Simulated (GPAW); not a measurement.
# SrFeO3 in GPAW: the effect of functional

Crystal: SrFeO3.

```
CELL_PARAMETERS angstrom
3.82881 0.00000 0.00000
0.00000 3.82881 0.00000
0.00000 0.00000 3.82881
ATOMIC_POSITIONS crystal
Sr 0.00000 0.00000 0.00000
Fe 0.50000 0.50000 0.50000
O 0.50000 0.50000 0.00000
O 0.50000 0.00000 0.50000
O 0.00000 0.50000 0.50000
```

The cell is a database's computed one.

Alike in all runs:

- Program: GPAW 26.7.0
- Task: band structure
- Cutoff: 800 eV
- Basis: pw
- k mesh: 5 × 5 × 5
- Occupations: fermi-dirac, width 0.05 eV
- Spin: collinear spin, ferromagnetic start
- Starting moments: [0.0, 3.0, 0.0, 0.0, 0.0] μB

| functional | potentials or basis | pressure (GPa) | moment (μB) |
| --- | --- | --- | --- |
| LDA | the program's PAW data sets (release 1.2.1) made for this functional | ? | ? |
| PBEsol | PAW data sets generated in the run's folder for this functional | -4.7 | 3.10 |
| RPBE | the program's PAW data sets (release 1.2.1) made for this functional | 7.9 | 3.11 |
| revPBE | the program's PAW data sets (release 1.2.1) made for this functional | 6.4 | 3.10 |
| BLYP | PAW data sets generated in the run's folder for this functional | 6.5 | 3.09 |
| r2SCAN | GPAW PAW data sets (gpaw-data 1.2.1) | 1.0 | 3.80 |

Question: What does the run with functional LDA give?

Answer: Pressure -11.8 GPa; moment 3.09 μB.

Caveats: a cell with one magnetic atom can't hold antiferromagnetic order, which such compounds often take; the PAW data sets were made with another functional, which shifts forces and pressure a little (some runs).

Runs at the PBE level aren't shown here.

Wall times with 5 atoms in the input: LDA band structure, 2.3 min; PBEsol band structure, 2.4 min; revPBE band structure, 2.4 min; RPBE band structure, 2.5 min; BLYP band structure, 2.7 min; r2SCAN band structure, 5.6 min. They ran on one thread of Arm Neoverse V2. The times give a sense of scale, and aren't a controlled comparison. The hosts were shared, so the times are rough.
